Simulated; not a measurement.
# How much do the gradients of NaLi3H8N4 depend on the method?

Cell: a computed structure from the Materials Project (it need not be an observed phase), atoms as given.

Space group I-4 (No. 82); a = 5.1168, c = 11.6941 Å.

| site | Wyckoff | site symmetry | x | y | z |
| --- | --- | --- | --- | --- | --- |
| Na | 2d | -4.. | 0.5000 | 0.0000 | 0.2500 |
| Li2 | 2a | -4.. | 0.0000 | 0.0000 | 0.0000 |
| Li3 | 4f | 2.. | 0.5000 | 0.0000 | 0.0102 |
| H5 | 8g | 1 | 0.1678 | 0.9129 | 0.6081 |
| H9 | 8g | 1 | 0.8920 | 0.2425 | 0.1679 |
| N | 8g | 1 | 0.2642 | 0.7376 | 0.6000 |

One atom of each set is listed; the run and its k-mesh use a cell of 16 atoms with edges of 6.88, 6.88, 6.88 Å.

First run. Level of theory: DFT, PBE, plane waves and PAW, scalar-relativistic, 420 eV cutoff, Γ-centred 8×8×8 k-points, Fermi–Dirac smearing 0.02 eV.

```json
{"site": "Na", "V_zz (10²¹ V/m²)": "-1.47", "η": "0.00"}
{"site": "Li2", "V_zz (10²¹ V/m²)": "0.18", "η": "0.00"}
{"site": "Li3", "V_zz (10²¹ V/m²)": "-0.11", "η": "0.99"}
{"site": "H5", "V_zz (10²¹ V/m²)": "3.69", "η": "0.10"}
{"site": "H9", "V_zz (10²¹ V/m²)": "3.66", "η": "0.11"}
{"site": "N", "V_zz (10²¹ V/m²)": "-7.18", "η": "0.84"}
```

Second run. The same atoms and settings, except that the functional is r2SCAN and the cutoff is 500 eV.

Q: What does the second run give?

A: 

```json
{"site": "Na", "V_zz": "-1.49", "η": "0.00", "change of V_zz": "-0.02"}
{"site": "Li2", "V_zz": "0.17", "η": "0.00", "change of V_zz": "-0.01"}
{"site": "Li3", "V_zz": "-0.11", "η": "0.89", "change of V_zz": "0.00"}
{"site": "H5", "V_zz": "3.66", "η": "0.11", "change of V_zz": "-0.03"}
{"site": "H9", "V_zz": "3.63", "η": "0.11", "change of V_zz": "-0.03"}
{"site": "N", "V_zz": "-7.58", "η": "0.82", "change of V_zz": "-0.40"}
```

The largest change of V_zz is on N, from -7.18 to -7.58. In per cent, |V_zz| changes by +2 on Na, -1 on H, +6 on N (all sites that start above 0.5).

With these PAW files V_zz is typically within 2 to 3 % of all-electron values, but misses above 10 % occur on Li.
For the second run: The largest force is 0.3 eV/Å, so the atoms aren't at the calculated equilibrium and relaxing them would move these values.

Of two timed runs behind this (inputs of 16 atoms), the shorter took 22 s of wall time and the longer 41 s, on one thread of AMD EPYC 9R45 (Zen 5). Launch command: `dft run input.yaml --threads 1 --pin off --max-ram 2560MiB --backend cpu --events-out ev --progress --plain --runs-dir out`. The hosts were shared, so the times are rough. The program was a development build.
